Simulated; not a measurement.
## Response of NbN to small distortions

```
CELL_PARAMETERS angstrom
2.96700 0.00000 0.00000
-1.48350 2.56950 0.00000
0.00000 0.00000 5.53800
ATOMIC_POSITIONS crystal
Nb 0.33333 0.66667 0.25000
Nb 0.66667 0.33333 0.75000
N 0.00000 0.00000 0.00000
N 0.00000 0.00000 0.50000
```

Atom numbers follow the list: Nb1, Nb2, N3, N4.

The geometry is COD entry 1539168, unchecked; take it as a test cell.

Level of theory: DFT, LDA, all-electron LAPW, scalar-relativistic.

The runs use a Γ-centred 13×13×6 k mesh, Fermi–Dirac smearing of 0.03 eV, basis error target 0.5 meV/atom, no spin polarisation.

The unchanged cell is at -9.45 GPa.

In a metal, stresses and small energies carry noise from the k mesh.

x, y and z are the Cartesian axes of the cell as listed; fractional coordinates follow a strain, and an engineering shear is twice the off-diagonal strain component.

One change gave: energy change +8 meV/atom; stress change (xx, yy, zz, yz, xz, xy) 0.47, 0.52, 0.28, 4.11, 4.11, 4.16 GPa, compression positive; change of the force on Nb1 (-0.065, -0.004, -0.018) eV/Å. Which change was it?
A. equal xy, yz and zx engineering shear strains of +2 %
B. equal xy, yz and zx engineering shear strains of -1 %
C. equal xy, yz and zx engineering shear strains of -2 %
D. equal xy, yz and zx engineering shear strains of +1 %

C. For equal xy, yz and zx engineering shear strains of -1 %: energy change +2 meV/atom; stress change (xx, yy, zz, yz, xz, xy) 0.11, 0.15, 0.04, 2.02, 2.02, 2.05 GPa, compression positive; change of the force on Nb1 (-0.027, -0.002, -0.004) eV/Å. For equal xy, yz and zx engineering shear strains of +1 %: energy change +2 meV/atom; stress change (xx, yy, zz, yz, xz, xy) 0.11, 0.15, 0.04, -1.92, -1.92, -1.95 GPa, compression positive; change of the force on Nb2 (-0.022, 0.002, 0.004) eV/Å. For equal xy, yz and zx engineering shear strains of +2 %: energy change +7 meV/atom; stress change (xx, yy, zz, yz, xz, xy) 0.48, 0.49, 0.26, -3.78, -3.77, -3.84 GPa, compression positive; change of the force on Nb2 (-0.037, 0.004, 0.018) eV/Å.

Timing: 5 timed runs behind this (inputs of 4 atoms) took 1.9 to 7.6 min of wall time each (median 7.2 min), on one thread of Arm Neoverse V1 or Arm Neoverse V2. Launch command: `dft run input.yaml --threads 1 --pin off --max-ram 4096MiB --backend cpu --events-out ev --progress --plain --runs-dir out`. The hosts were shared with other jobs. The program was a development build.
